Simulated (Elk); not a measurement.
Density of states of AgI

```xyz
2
Lattice="0.0000 3.2821 3.2821 3.2821 0.0000 3.2821 3.2821 3.2821 0.0000" Properties=species:S:1:pos:R:3 pbc="T T T"
Ag    0.0000    0.0000    0.0000
I     1.6410    1.6410    1.6410
```

The cell is the one relaxed in the Materials Project (mp-22925), not relaxed further here; entries there can be hypothetical.

No spin–orbit coupling, which matters for the heavy atoms here.

These are results of DFT, PBE, all-electron APW+lo, Dirac cores, scalar-relativistic bands (Elk 11.2.3 with local patches), not measurements.

Numerical set-up: a Γ-centred 7×7×7 k mesh, Fermi–Dirac smearing of 0.0136 eV, R·Kmax = 8 on the mean sphere radius, lmax = 10, no spin polarisation; no run of a second program bears this one out, and levels, gaps and moments can depend on Elk's basis and start.

States per eV and cell, averaged over 0.6 eV, from -4.5 to 5.7 eV, with energies (bin centres) from the valence-band top; empty bins are left out. The partial columns, the largest 4 alone, are parts inside the muffin-tin spheres by angular momentum, or the part between the spheres (interstitial), summed over atoms of an element.

| E (eV) | total | Ag d | interstitial | I p | Ag s |
| --- | --- | --- | --- | --- | --- |
| -4.3 | 2.93 | 1.21 | 0.88 | 0.71 | 0.10 |
| -3.7 | 7.19 | 3.43 | 1.86 | 1.65 | 0.17 |
| -3.1 | 4.76 | 4.15 | 0.48 | 0.08 | 0.02 |
| -2.6 | 4.60 | 3.84 | 0.51 | 0.14 | 0.06 |
| -2.0 | 1.55 | 0.78 | 0.37 | 0.30 | 0.04 |
| -1.4 | 3.09 | 1.18 | 0.86 | 0.91 | 0.03 |
| -0.8 | 2.78 | 0.96 | 0.73 | 0.98 | 0.01 |
| -0.3 | 0.76 | 0.26 | 0.18 | 0.30 | 0.00 |
| 0.3 | 0.01 | 0.00 | 0.00 | 0.00 | 0.00 |
| 1.5 | 0.01 | 0.00 | 0.00 | 0.00 | 0.00 |
| 2.1 | 0.07 | 0.00 | 0.04 | 0.01 | 0.02 |
| 2.6 | 0.30 | 0.00 | 0.15 | 0.04 | 0.07 |
| 3.2 | 0.92 | 0.01 | 0.47 | 0.12 | 0.22 |
| 3.8 | 1.59 | 0.04 | 0.82 | 0.21 | 0.35 |
| 4.4 | 1.04 | 0.03 | 0.59 | 0.12 | 0.18 |
| 5.0 | 1.16 | 0.04 | 0.79 | 0.09 | 0.06 |
| 5.5 | 1.55 | 0.05 | 1.06 | 0.13 | 0.05 |

(1) Where is the centre of the filled Ag d states between -15 eV and the top of the filled states?

Results:

(1) -2.86 eV from the valence-band top.

Cost: a run of the Elk calculation behind this (2 atoms in its input) needed 3 min of wall time on one thread of Arm Neoverse N1. Launch command: `OMP_NUM_THREADS=1 elk`. The host was shared with other jobs, which can slow a run.
